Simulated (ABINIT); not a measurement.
Runs of ABINIT 10.8.3 (patched build) on TiS2. The structure is trigonal, space group P-3m1 (No. 164). Conventional cell: a = 3.412 Å, b = 3.412 Å, c = 5.695 Å, α = 90.00°, β = 90.00°, γ = 120.00°. Around Ti (site symmetry -3m) lie 6 S at 2.43 Å. S (site symmetry 3m) has 3 Ti at 2.43 Å as nearest neighbours. 

```tsv
level	potentials or basis	cell	cutoff (eV)	gap on the mesh (eV)	pressure (GPa)	largest force (eV/Å)
PBE	PseudoDojo NC SR PBE v0.4 stringent	as given	1143	none	(a)	0.13
RPBE	PseudoDojo NC SR PBE v0.5 stringent	as given	1034	none	2.9	0.10
LDA	PseudoDojo NC SR LDA v0.4.1 standard	as given	952	none	-	0.42
PBE	PseudoDojo NC SR PBE v0.5 stringent	atoms moved at random	1143	none	1.1	0.13
```

Alike in all rows: task single point; no spin polarisation; k mesh 7 × 7 × 4; smearing fermi-dirac 0.05 eV.

Problem. Estimate the missing entries.

Solution. (a) 0.4.

Caveats: the potentials were made for another functional, which shifts forces and pressure (some runs).

A gap of «none» marks a metal or a gap under the smearing width.

Wall-clock times with 3 atoms in the input: LDA single point, 74 s; RPBE single point, 80 s; PBE single point (2 runs), 1.9 to 5.8 min each. They ran on one thread of Arm Neoverse V1 or Intel Xeon at 2.7 GHz. Launch command: `abinit run.abi > log 2>&1`. This isn't a like-for-like benchmark. The hosts were shared with other jobs.
